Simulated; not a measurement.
## ZrN: strain energy, fitted

ZrN, Fm-3m, a = 4.595 Å. The program: PBE, PAW, 420 eV, Γ-centred 14×14×10 mesh on 4 atoms, Gaussian smearing 0.10 eV; no spin polarisation. Series: biaxial strain in the a-b plane, c and atoms relaxed; x is the strain in per cent. The axes a, b, c are those of the computed cell (3.249, 3.249, 4.595 Å), along [1 1 0], [-1 1 0], [0 0 1] of the cell named above. y is the free energy over the unstrained cell, V0 = 12.124 Å³/atom.

| x (%) | y (meV/atom) |
| --- | --- |
| -4.5 | ? |
| -3.0 | 46.12 |
| -1.5 | 11.27 |
| 0.0 | 0.00 |
| 1.5 | 8.61 |
| 3.0 | 34.55 |
| 4.5 | 74.84 |

Problem. Fit y = c2 x² + c3 x³ to the other rows, turn c2 into a modulus, and predict the missing energy.

Solution. Least squares on the rows shown. y = 4.5295 x² − 0.19006 x³. In eV per unit strain² c2 is 45.29; M is the biaxial modulus (E = M V0 ε²): 45.29 × 160.2 / (12.124) = 599 GPa. The unstrained cell keeps some stress along the strain, worth a slope of -0.42 meV/atom per %, which the form leaves out. With a term in x⁴ added, the coefficient of x² becomes 4.340, 4 % less, which shows how far this figure hangs on the form. At x = -4.5 the fit asked for gives 109.04 meV/atom. The run gave 109.39 meV/atom, so the fit is 0.35 meV/atom too low, within the rms miss on the fitted rows (0.71 meV/atom).

Wall times with 4 atoms in the input, where recorded: PBE single point, 20 s; PBE cell relaxation (6 runs), 88 s to 2.7 min each. They ran on one thread (processor not recorded). Launch command: `dft run input.yaml --threads 1 --pin off --max-ram 1331MiB --backend cpu --events-out ev --progress --plain --runs-dir out`. This isn't a like-for-like benchmark. The program was a development build.
